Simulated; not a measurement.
# BaFeO3: what a guessed cell relaxes into

Aim: relax a trial structure of BaFeO3 and see where it ends.

Method: DFT PBE, scalar-relativistic, plane waves, PAW.

2 further runs of the same task are left out: 1 that didn't finish, 1 set aside as unsound or not needed.

**Measured values to compare with.**

Cubic perovskite BaFeO₃: measured structure, magnetism and band gap

Structural work on the cubic phase gives a lattice constant of 3.97 Å for polycrystalline bulk, a value quoted from earlier work [1]. Fully oxidised films on SrTiO₃ share it, whereas oxygen-deficient films have larger cells and lower magnetisation [1].

Magnetisation data, also quoted from earlier work, give 3.5 μB per formula unit for the bulk at saturation and a transition temperature of 111 K [1]. The bulk order is A-type helicoidal and turns ferromagnetic in a field of about 0.3 T [1]. A fully oxidised film on SrTiO₃ saturates at 3.2 μB in plane and 2.7 μB out of plane, with no sign of the helicoidal order [1].

X-ray magnetic circular dichroism at the Fe 2p edge, on a 50 nm film at 20 K in an out-of-plane field of about 1 T, gives a spin moment of 1.8 ± 0.2 μB and an orbital moment of 0.3 ± 0.1 μB, in total 2.1 ± 0.3 μB [1]. The sum rules were applied with six assumed d holes and corrections for electron-yield saturation and, in the spin part, for electronic correlations [1]. The electron yield probes only the region near the surface, so this total need not equal the magnetisation of the whole film.

Transport and optical measurements, again from earlier work, indicate an insulating film with a gap of about 1.8 eV [1].

Sources

[1] "X-ray spectroscopic study of BaFeO$_{3}$ thin films; an Fe$ ^{4+}$ ferromagnetic insulator" (2014, arXiv:1409.5538)

Compared below:

From “X-ray spectroscopic study of BaFeO3 thin films; an Fe ^4+ ferromagnetic insulator”, 2014, arxiv:1409.5538, for a powder of BaFeO3: lattice constant a 3.97 Å.

How close the calculation comes is told below.

## (1) The starting structure

It takes space group Pm-3m (No. 221, cubic). The conventional cell has a = 4.088 Å, b = 4.088 Å, c = 4.088 Å, α = 90.00°, β = 90.00°, γ = 90.00°. Around Ba (site symmetry m-3m) lie 12 O at 2.89 Å. Fe (site symmetry m-3m) is surrounded by 6 O at 2.04 Å. Around O (site symmetry 4/mmm) lie 2 Fe at 2.04 Å and 4 Ba at 2.89 Å.

Coordinates:

```xyz
5
Lattice="4.0879 0.0000 0.0000 0.0000 4.0879 0.0000 0.0000 0.0000 4.0879" Properties=species:S:1:pos:R:3 pbc="T T T"
Ba    0.0000    0.0000    0.0000
Fe    2.0439    2.0439    2.0439
O     0.0000    2.0439    2.0439
O     2.0439    0.0000    2.0439
O     2.0439    2.0439    0.0000
```

Recipe of the guess: species swapped into a database cell of TbBPd3 (Pm-3m, No. 221), with Ba on the Tb sites, Fe on the B sites and O on the Pd sites. Its size is a rough estimate.

## (2) Probe: one point on a coarse mesh

File input.yaml:

```yaml
crystal:
  lattice:
    - [4.08788125, 0.0, 0.0]
    - [0.0, 4.08788125, 0.0]
    - [0.0, 0.0, 4.08788125]
  atoms:
    - { symbol: Ba, position: [0.0, 0.0, 0.0] }
    - { symbol: Fe, position: [0.5, 0.5, 0.5], spin: 4.0 }
    - { symbol: O, position: [0.0, 0.5, 0.5] }
    - { symbol: O, position: [0.5, 0.0, 0.5] }
    - { symbol: O, position: [0.5, 0.5, 0.0] }
basis:
  ecutwfc: 420
kpoints:
  mp_grid: { grid: [4, 4, 4] }
hamiltonian:
  xc: pbe
scf:
  occupations: { method: gaussian, width: 0.1 }
  lower_state_search: "off"
output:
  forces: true
  stress: true
  eigenvalues: true
  populations: true
magnetization:
  spin_polarized: true
```

Command:

```
> dft run input.yaml --threads 1 --pin off --max-ram 2560MiB --backend cpu --events-out ev --progress --plain --runs-dir out
```

Standard output, shortened:

```text
Warning: RAYON_NUM_THREADS=1 ignored (pool sized by the plan → 1); use --threads N
[...]
Pseudopotentials: kind: paw
Pseudopotential: Ba, paw, valence charge 10, recommended cutoff 420 eV (normal), Ba.paw
Pseudopotential: Fe, paw, valence charge 16, recommended cutoff 420 eV (normal), Fe.paw
Pseudopotential: O, paw, valence charge 6, recommended cutoff 420 eV (normal), O.paw
Functional definition: PBE
[...]
Crystal: 5 atoms, lattice volume = 68.312 Å³
Basis set: ecut = 420 eV, 1357 PW (Γ), exchange–correlation on 60×60×60 points (8 copies of the dense FFT grid, shifted against one another)
Bands: 29, of which v1, the nominal top of the filled ones, is band 22 counted from 1 (21 counted from 0)
Symmetry: 48 space group operations
Space group: Pm-3m (ITA 221), of the structure as read, at distance tolerance 4.1e-5 Å
Magnetic group: BNS 221.92 (UNI 1594), of the structure as read, at distance tolerance 4.1e-5 Å
k-points: 10 of 64
[...]
Starting moments: Σ|m| = 4 μB on 1 of 5 sites
[...]
SCF iter   1: F=—  HF=-12135.123572 eV  |F-HF|=—  |Δ(HF+E_count)|=         —  Δρ=5.44e-2 (↑4.36e-2 ↓5.44e-2)  dr2=4.64e0  dr2_m=3.10e-1  M=3.524 μB ∫|m|=3.709 μB  β_m=0.30  ethr=3.10e-3  ⟨swp⟩=10.1  Hψ=3103  notcnv=0
[...]
spin=Collinear: Resta preconditioning applied to the charge; magnetization (m = ρ↑ − ρ↓) channel mixes plain (no charge-response kernel on spin).
[...]
SCF converged after 13 iterations
Magnetization: 3.6248 μB (23.8124 up, 20.1876 down)
Absolute magnetization: 3.8008 μB (∫|ρ↑−ρ↓|, with the PAW one-centre terms)
Spin contamination: 0.1063 ħ² per cell (⟨S²⟩ above its minimum at these occupations)
Per-site moments (μB) at R_I (Å): [(0.011151085946183699, 1.1923595279311403), (2.94852853679059, 0.8431255078125), (0.1304680783586281, 0.8431255078125), (0.13046807835862928, 0.8431255078125), (0.13046807835862959, 0.8431255078125)]
Free energy (F): -12134.243553 eV
[...]
E sigma→0 (E₀):  -12134.240178 eV
Entropy (-TS):   -0.006750 eV (-1.350 meV/atom)
Fermi energy:    9.666678 eV
[...]
--- Forces (eV/Å), atoms counted from 1 ---
  atom   1  Ba    -0.00000000     0.00000000    -0.00000000
  atom   2  Fe     0.00000000    -0.00000000     0.00000000
  atom   3  O      0.00000000    -0.00000000     0.00000000
  atom   4  O     -0.00000000    -0.00000000     0.00000000
  atom   5  O      0.00000000    -0.00000000    -0.00000000
[...]
--- Stress (GPa, compression-positive) ---
      -11.794696       0.000000       0.000000
        0.000000     -11.794696       0.000000
        0.000000       0.000000     -11.794696
  P = ⅓ Tr σ = -11.7947 GPa (-117.947 kbar)
--- Band table (eV; the first three rows and the last of 20) ---
[...]
--- Löwdin populations: 5 sites ---
  site symbol       q [e]    m [muB]
     0     Ba      8.2603     0.0126
     1     Fe     14.6869     3.0213
     2      O      6.8891     0.1900
     3      O      6.8891     0.1900
     4      O      6.8891     0.1900
  spilling = 0.008763 (of n_electrons = 44.000000)
```

It took 4.3 s on 1 thread of Intel Xeon 6975P-C (Granite Rapids), shared host; peak memory 0.37 GiB.

Site by site:

| atom | moment in the atom's sphere (μB) | Löwdin electrons |
| --- | --- | --- |
| Ba1 | 0.01 | 8.26 |
| Fe2 | 2.95 | 14.69 |
| O3 | 0.13 | 6.89 |
| O4 | 0.13 | 6.89 |
| O5 | 0.13 | 6.89 |

The Löwdin counts miss 0.39 of the 44 electrons, which the atomic orbitals do not span, so they are no charges.

Read-out: pressure -11.8 GPa, largest force 0.00 eV/Å, gap on this mesh none (metal). A cheap, loose relaxation comes first.

## (3) A loose first relaxation

Changes to input.yaml since step 2:

```diff
@@ -27 +27,6 @@
   spin_polarized: true
+relax:
+  adjacent_minimum: "off"
+  f_tol: 0.04
+  max_steps: 70
+  cell: { stress_tol: 0.4 }
```

Command:

```
> dft run input.yaml --threads 1 --pin off --max-ram 2560MiB --backend cpu --events-out ev --progress --plain --runs-dir out
```

Standard output:

```text
Warning: RAYON_NUM_THREADS=1 ignored (pool sized by the plan → 1); use --threads N
Engine: dft, x86_64-unknown-linux-gnu
[... 5 set-up lines as earlier in the session ...]
  parameter kappa = 0.804
  parameter beta = 0.06672455060314922
  exchange = pbe_x(kappa = kappa, mu = beta*pi^2/3)
  correlation = pbe_c(beta = beta)
Crystal: 5 atoms, lattice volume = 68.312 Å³
Basis set: ecut = 420 eV, 1357 PW (Γ), exchange–correlation on 60×60×60 points (8 copies of the dense FFT grid, shifted against one another)
Bands: 29, of which v1, the nominal top of the filled ones, is band 22 counted from 1 (21 counted from 0)
[... 2 set-up lines as earlier in the session ...]
Magnetic group: BNS 221.92 (UNI 1594), of the structure as read, at distance tolerance 4.1e-5 Å
k-points: 10 of 64
Non-local potential: Ba, projectors of the file, l = 0: 3, l = 1: 2, l = 2: 2, l = 3: 2
Non-local potential: Fe, projectors of the file, l = 0: 3, l = 1: 2, l = 2: 3, l = 3: 1
Non-local potential: O, projectors of the file, l = 0: 2, l = 1: 2, l = 2: 1
PAW form: soft (Blöchl's): semilocal exchange-correlation on the pseudo side does not see the compensation charge
PAW one-centre angular grid: Ba, 194 points (default); XC on 64 Gauss nodes
PAW one-centre angular grid: Fe, 590 points (default); XC on 64 Gauss nodes
PAW one-centre angular grid: O, 110 points (default); XC on 64 Gauss nodes
Initial density: superposition of atomic densities (chi_scale 0.1, normalization cell, long waves kept (reshape's long-wave potential 0.00 eV rms))
Starting moments: Σ|m| = 4 μB on 1 of 5 sites
Initial wavefunctions: pseudopotential atomic-orbital guess
Functional: x = pbe(κ = 0.804, μ = 0.2195149727645171), c = pbe(β = 0.06672455060314922)
SCF iter   1: F=—  HF=-12135.123572 eV  |F-HF|=—  |Δ(HF+E_count)|=         —  Δρ=5.44e-2 (↑4.36e-2 ↓5.44e-2)  dr2=4.64e0  dr2_m=3.10e-1  M=3.524 μB ∫|m|=3.709 μB  β_m=0.30  ethr=3.10e-3  ⟨swp⟩=10.1  Hψ=3103  notcnv=0
preconditioner: auto → Resta (q_TF=auto, 2.535 Å⁻¹)  ε∞=6.9  [insulator: Δε(μ)=0.537 eV  Ē_g=10.781 eV  σ=0.100 eV  W_gap=0.85  n_scr=18 (ndim 8)  ℏωp=26.2 eV  f_vac=0.000  D(μ)=1.99/eV (n_scr^D=18)  ε∞_Penn≈6.9]
spin=Collinear: Resta preconditioning applied to the charge; magnetization (m = ρ↑ − ρ↓) channel mixes plain (no charge-response kernel on spin).
SCF iter   2: F=—  HF=-12134.646860 eV  |F-HF|=—  |Δ(HF+E_count)|=   4.77e-1  Δρ=3.25e-2 (↑3.25e-2 ↓3.04e-2)  dr2=3.19e0  dr2_m=5.57e-2  M=3.842 μB ∫|m|=4.024 μB  β_m=0.30  ethr=3.10e-3  ⟨swp⟩=2.8  Hψ=1130  notcnv=0  defer=24
preconditioner: auto → Kerker (q_TF=auto, 2.535 Å⁻¹)  [metal: Δε(μ)=0.031 eV  Ē_g=11.185 eV  σ=0.100 eV  W_gap=0.17  n_scr=18 (ndim 8)  ℏωp=26.2 eV  f_vac=0.000  D(μ)=3.27/eV (n_scr^D=26)]
spin=Collinear: Kerker preconditioning applied to the charge; magnetization (m = ρ↑ − ρ↓) channel mixes plain (no charge-response kernel on spin).
SCF iter   3: F=—  HF=-12134.484086 eV  |F-HF|=—  |Δ(HF+E_count)|=   1.63e-1  Δρ=2.35e-2 (↑2.35e-2 ↓1.78e-2)  dr2=1.01e0  dr2_m=1.03e-1  M=3.625 μB ∫|m|=3.848 μB  β_m=0.30  ethr=3.10e-3  ⟨swp⟩=2.2  Hψ=857  notcnv=0  defer=26
SCF iter   4: F=—  HF=-12134.246697 eV  |F-HF|=—  |Δ(HF+E_count)|=   2.37e-1  Δρ=1.51e-2 (↑1.51e-2 ↓1.45e-2)  dr2=1.85e-1  dr2_m=1.03e-1  M=3.629 μB ∫|m|=3.851 μB  β_m=0.30  ethr=2.30e-3  ⟨swp⟩=3.1  Hψ=1083  notcnv=0  defer=31
Mixer restart at iter 4: flushing history
spin-set hold released at iteration 4 (the charge has settled, or the pull on large starting moments outlasts its swing): the magnetisation degrees of freedom join the quasi-Newton model from the next iteration; the mixer history was flushed
SCF iter   5: F=—  HF=-12134.239582 eV  |F-HF|=—  |Δ(HF+E_count)|=   7.11e-3  Δρ=1.23e-2 (↑1.17e-2 ↓1.23e-2)  dr2=1.11e-1  dr2_m=7.42e-2  M=3.625 μB ∫|m|=3.838 μB  β_m=0.64  ethr=4.21e-4  ⟨swp⟩=2.0  Hψ=856  notcnv=0  defer=36
SCF iter   6: F=—  HF=-12134.246472 eV  |F-HF|=—  |Δ(HF+E_count)|=   6.89e-3  Δρ=5.14e-3 (↑5.14e-3 ↓1.71e-3)  dr2=2.78e-2  dr2_m=3.22e-3  M=3.625 μB ∫|m|=3.810 μB  β_m=0.67  ethr=2.52e-4  ⟨swp⟩=2.5  Hψ=1014  notcnv=0  defer=36
SCF iter   7: F=—  HF=-12134.253888 eV  |F-HF|=—  |Δ(HF+E_count)|=   7.42e-3  Δρ=9.68e-3 (↑3.42e-3 ↓9.68e-3)  dr2=1.11e-1  dr2_m=6.87e-3  M=3.618 μB ∫|m|=3.781 μB  β_m=0.48  ethr=6.32e-5  ⟨swp⟩=2.1  Hψ=1035  notcnv=0  defer=35  recentre
SCF iter   8: F=—  HF=-12134.243383 eV  |F-HF|=—  |Δ(HF+E_count)|=   1.05e-2  Δρ=1.55e-3 (↑1.55e-3 ↓9.89e-4)  dr2=1.36e-3  dr2_m=5.52e-4  M=3.625 μB ∫|m|=3.793 μB  β_m=0.73  ethr=6.32e-5  ⟨swp⟩=2.5  Hψ=1034  notcnv=0  defer=27
SCF iter   9: F=—  HF=-12134.243910 eV  |F-HF|=—  |Δ(HF+E_count)|=   5.27e-4  Δρ=7.59e-4 (↑4.84e-4 ↓7.59e-4)  dr2=9.52e-4  dr2_m=2.30e-5  M=3.625 μB ∫|m|=3.790 μB  β_m=0.87  ethr=3.10e-6  ⟨swp⟩=2.1  Hψ=968  notcnv=0  defer=27
SCF iter  10: F=—  HF=-12134.243847 eV  |F-HF|=—  |Δ(HF+E_count)|=   6.38e-5  Δρ=1.15e-4 (↑5.70e-5 ↓1.15e-4)  dr2=5.70e-6  dr2_m=3.81e-6  M=3.625 μB ∫|m|=3.788 μB  β_m=0.93  ethr=2.16e-6  ⟨swp⟩=1.2  Hψ=558  notcnv=0  defer=27
SCF iter  11: F=—  HF=-12134.243554 eV  |F-HF|=—  |Δ(HF+E_count)|=   2.93e-4  Δρ=6.36e-5 (↑4.22e-5 ↓6.36e-5)  dr2=6.88e-6  dr2_m=1.17e-7  M=3.625 μB ∫|m|=3.788 μB  β_m=0.97  ethr=1.30e-8  ⟨swp⟩=2.2  Hψ=993  notcnv=0  defer=27
SCF iter  12: F=—  HF=-12134.243553 eV  |F-HF|=—  |Δ(HF+E_count)|=   5.21e-7  Δρ=1.18e-5 (↑1.01e-5 ↓1.18e-5)  dr2=3.10e-7  dr2_m=3.46e-9  M=3.625 μB ∫|m|=3.788 μB  β_m=0.89  ethr=1.30e-8  ⟨swp⟩=1.0  Hψ=553  notcnv=0  defer=27
iter 13 did not close the SCF: its close was put off until two iterations running show no level that it waits for move by more than its bar (scf_convergence_deferred on its scf_iter line)
SCF iter  13: F=-12134.243553 eV  HF=-12134.243553 eV  |F-HF|=1.13e-8  |Δ(HF+E_count)|=   2.44e-8  Δρ=3.61e-6 (↑3.45e-6 ↓3.61e-6)  dr2=2.49e-8  dr2_m=5.00e-10  M=3.625 μB ∫|m|=3.788 μB  β_m=0.89  ethr=2.27e-10  ⟨swp⟩=11.2  Hψ=3023  notcnv=0
iter 14 did not close the SCF: its close was put off until two iterations running show no level that it waits for move by more than its bar (scf_convergence_deferred on its scf_iter line)
SCF iter  14: F=-12134.243553 eV  HF=-12134.243553 eV  |F-HF|=1.57e-8  |Δ(HF+E_count)|=   1.26e-9  Δρ=3.15e-6 (↑1.69e-6 ↓3.15e-6)  dr2=1.86e-8  dr2_m=5.71e-10  M=3.625 μB ∫|m|=3.788 μB  β_m=0.94  ethr=5.65e-11  ⟨swp⟩=2.5  Hψ=1919  notcnv=0
SCF iter  15: F=-12134.243553 eV  HF=-12134.243553 eV  |F-HF|=3.02e-9  |Δ(HF+E_count)|=  6.73e-10  Δρ=1.52e-6 (↑6.26e-7 ↓1.52e-6)  dr2=3.83e-9  dr2_m=1.65e-10  M=3.625 μB ∫|m|=3.788 μB  ethr=4.22e-11  ⟨swp⟩=1.9  Hψ=1363  notcnv=0
SCF 1 converged in 15 iterations: F = -12134.243553 eV  dr2 = 3.83e-9
relax step   1: F+E_penalty+E_count = -12134.24355336 eV  Δ(F+E_penalty+E_count) = +0.000e0 eV  max|allowed force component| = 1.357e-28 eV/Å  Δτ_max = 0.0000 Å  P = -11.795 GPa  Ω = 68.312 Å³  (15 SCF iters, dr2 threshold 1.00e-7 eV, accepted)
[... from here on, the SCF cycles and remarks between the steps are left out ...]
relax step   2: F+E_penalty+E_count = -12134.52702622 eV  Δ(F+E_penalty+E_count) = -2.835e-1 eV  max|allowed force component| = 9.729e-30 eV/Å  Δτ_max = 0.0000 Å  P = -1.967 GPa  Ω = 62.457 Å³  energy of the carried Pulay correction = +2.028e-2 eV  (11 SCF iters, dr2 threshold 5.00e-7 eV, accepted)
relax step   3: F+E_penalty+E_count = -12134.53592992 eV  Δ(F+E_penalty+E_count) = -8.904e-3 eV  max|allowed force component| = 4.996e-29 eV/Å  Δτ_max = 0.0000 Å  P = +0.469 GPa  Ω = 61.405 Å³  energy of the carried Pulay correction = +2.412e-2 eV  (8 SCF iters, dr2 threshold 5.00e-7 eV, accepted)
relax step   4: F+E_penalty+E_count = -12134.53547829 eV  Δ(F+E_penalty+E_count) = +4.516e-4 eV  max|allowed force component| = 2.105e-29 eV/Å  Δτ_max = 0.0000 Å  P = -0.015 GPa  Ω = 61.605 Å³  energy of the carried Pulay correction = +2.339e-2 eV  (5 SCF iters, dr2 threshold 5.00e-7 eV, accepted)
relax step   5: F+E_penalty+E_count = -12134.52094010 eV  Δ(F+E_penalty+E_count) = +1.454e-2 eV  max|allowed force component| = 6.916e-30 eV/Å  Δτ_max = 0.0000 Å  P = -0.423 GPa  Ω = 61.605 Å³  stress off target by 4.23e-1 GPa  SCF on the basis re-selected at this cell (its energy is not comparable with the rows above)  (7 SCF iters)
relax step   6: F+E_penalty+E_count = -12134.52183460 eV  Δ(F+E_penalty+E_count) = -8.945e-4 eV  max|allowed force component| = 1.646e-29 eV/Å  Δτ_max = 0.0000 Å  P = +0.005 GPa  Ω = 61.430 Å³  energy of the carried Pulay correction = +6.655e-4 eV  (5 SCF iters, dr2 threshold 4.46e-7 eV, accepted)
relax step   7: F+E_penalty+E_count = -12134.52142223 eV  Δ(F+E_penalty+E_count) = +4.124e-4 eV  max|allowed force component| = 8.099e-30 eV/Å  Δτ_max = 0.0000 Å  P = -0.008 GPa  Ω = 61.430 Å³  stress off target by 8.45e-3 GPa  SCF on the basis re-selected at this cell (its energy is not comparable with the rows above)  (4 SCF iters)
basis re-selected at this cell: Δ(F+E_penalty+E_count) = +4.124e-4 eV, ΔP = -0.013 GPa vs the last step (what re-selecting the basis moved, of the pressure what is left beyond the Pulay correction that the steps carried, after the strain that the cell walked since its last selection, with what the two solves' SCF thresholds leave and, on support functions, any second-order correction that the steps lacked; it is no measure of the basis error at this ecutwfc). This SCF's stress stands 8.45e-3 GPa from its target on what of the cell is left free (relax.cell.stress_tol is 4.00e-1 GPa) and its largest allowed force component is 8.10e-30 eV/Å (relax.f_tol is 4.00e-2 eV/Å): within both
SCF converged after 4 iterations
Magnetization: 3.4685 μB (23.7342 up, 20.2658 down)
Absolute magnetization: 3.6097 μB (∫|ρ↑−ρ↓|, with the PAW one-centre terms)
Spin contamination: 0.0725 ħ² per cell (⟨S²⟩ above its minimum at these occupations)
Per-site moments (μB) at R_I (Å): [(0.01588689427738868, 1.1508941429879593), (2.7402759071967044, 0.8138050529346661), (0.13987738613289258, 0.8138050529346661), (0.1398773861328918, 0.8138050529346661), (0.13987738613289152, 0.8138050529346661)]
Free energy (F): -12134.521422 eV
Harris-Foulkes:  -12134.521422 eV  (|F-HF|=7.64e-10)
Internal energy: -12134.512035 eV  (E = F + TS)
E sigma→0 (E₀):  -12134.516728 eV
Entropy (-TS):   -0.009388 eV (-1.878 meV/atom)
Fermi energy:    11.475666 eV
--- Per-component energies (eV) ---
  E_band       = -292.372325
  E_kinetic    = 1035.950552
  E_local      = -4129.620853  (includes V_loc(G=0)·N_el)
  E_nonlocal   = 419.356731
  E_hartree    = 1692.791097
  E_xc         = -507.651405
  E_vxc        = -570.371868  (∫ρ·V_xc dr)
  E_paw        = -7061.758421  (= ΣΔE_a)
  E_vpaw       = -433.278177  (= ΣTr[D̂ρ^β])
  E_aug_tail   = 0.008116  (compensation charges beyond the density's cutoff)
  E_ewald      = -3583.587851
  E_smearing   = -0.009388  (= −TS)
  E_closure    = -0.000000  (closes the sum)
  Σ components = -12134.521422   (vs F -12134.521422, Δ=0.00e0)
--- Forces (eV/Å), atoms counted from 1 ---
  atom   1  Ba    -0.00000000     0.00000000     0.00000000
  atom   2  Fe     0.00000000     0.00000000     0.00000000
  atom   3  O     -0.00000000     0.00000000     0.00000000
  atom   4  O      0.00000000     0.00000000    -0.00000000
  atom   5  O      0.00000000    -0.00000000     0.00000000
  max |Σ_I F_I| component: 2.37e-29 eV/Å
--- Stress (GPa, compression-positive) ---
       -0.008455      -0.000000      -0.000000
       -0.000000      -0.008455      -0.000000
       -0.000000      -0.000000      -0.008455
  P = ⅓ Tr σ = -0.0085 GPa (-0.085 kbar)
--- Band table (eV; the first three rows and the last of 20) ---
  k-point 0 ↑: bands = ["-78.9633", "-44.9398", "-44.9398", "-44.9398", "-13.8823", "-6.9133", "-5.8997", "-5.8997", "0.8914", "0.8914", "0.8914", "7.2852", "7.2852", "7.2852", "7.6060", "7.6060", "7.6060", "8.8383", "8.8383", "9.1685", "9.1685", "9.1685", "10.2164", "10.2164", "10.2164", "15.9230", "15.9230", "17.7863", "19.0602"]
[... 3 lines left out ...]
--- Relaxed structure (5 steps of the walk, 5 accepted, 2 SCFs on fresh bases) ---
  F+E_penalty+E_count = -12134.52142223 eV   max|allowed force component| = 8.099e-30 eV/Å   (the final SCF, on the basis selected at the relaxed cell)
  cell:  # Å, volume = 61.4298 Å³
    - [3.9457214687741384, -1.2478421098008964e-33, 6.419766481290786e-34]
    - [-8.626561209234493e-34, 3.9457214687741384, -3.209883240645393e-35]
    - [6.419766481290786e-34, -3.209883240645393e-35, 3.9457214687741384]
  atoms:
    - { symbol: Ba, position: [-3.178567713563628e-33, -7.538105249559367e-35, 1.8845263123891826e-34] }
    - { symbol: Fe, position: [0.5, 0.5, 0.5] }
    - { symbol: O, position: [1.721200698649063e-33, 0.5, 0.5] }
    - { symbol: O, position: [0.5, -4.522863149734754e-34, 0.5] }
    - { symbol: O, position: [0.5, 0.5, 1.8845263123895754e-34] }
--- Löwdin populations: 5 sites ---
  site symbol       q [e]    m [muB]
     0     Ba      8.2429     0.0162
     1     Fe     14.7250     2.8116
     2      O      6.8805     0.2067
     3      O      6.8805     0.2067
     4      O      6.8805     0.2067
  spilling = 0.008877 (of n_electrons = 44.000000)
```

Wall time 19 s (1 thread of Intel Xeon 6975P-C (Granite Rapids), shared host); peak memory 0.38 GiB.

The steps of the relaxation:

```csv
step,E - E(step 1) (eV/cell),largest force component (eV/Å),pressure (GPa),volume (Å³)
1,0.0000,0.0000,-11.80,68.31
2,-0.2835,0.0000,-1.97,62.46
3,-0.2924,0.0000,0.47,61.40
4,-0.2919,0.0000,-0.02,61.60
5,-0.2774,0.0000,-0.42,61.60
6,-0.2783,0.0000,0.00,61.43
7,-0.2779,0.0000,-0.01,61.43
```

Step 1 is the start. Steps 5, 7 each repeat the geometry before them on a plane-wave basis chosen anew, so the energy can jump there without any move.

|  | before | after | change |
| --- | --- | --- | --- |
| a (Å) | 4.088 | 3.946 | -3.5 % |
| b (Å) | 4.088 | 3.946 | -3.5 % |
| c (Å) | 4.088 | 3.946 | -3.5 % |
| volume (Å³/atom) | 13.66 | 12.29 | -10.1 % |
| shortest distance (Å) | 2.044 | 1.973 | -3.5 % |
| space group (0.01 Å) | Pm-3m | Pm-3m | same |

The run keeps the 48 symmetry operations of the start, so it could not have lowered the symmetry.

Per atom:

| atom | moment in the atom's sphere (μB) | Löwdin electrons |
| --- | --- | --- |
| Ba1 | 0.02 | 8.24 |
| Fe2 | 2.74 | 14.72 |
| O3 | 0.14 | 6.88 |
| O4 | 0.14 | 6.88 |
| O5 | 0.14 | 6.88 |

The Löwdin counts miss 0.39 of the 44 electrons, which the atomic orbitals do not span, so they are no charges.

(Part 1 of 2 ends here.)
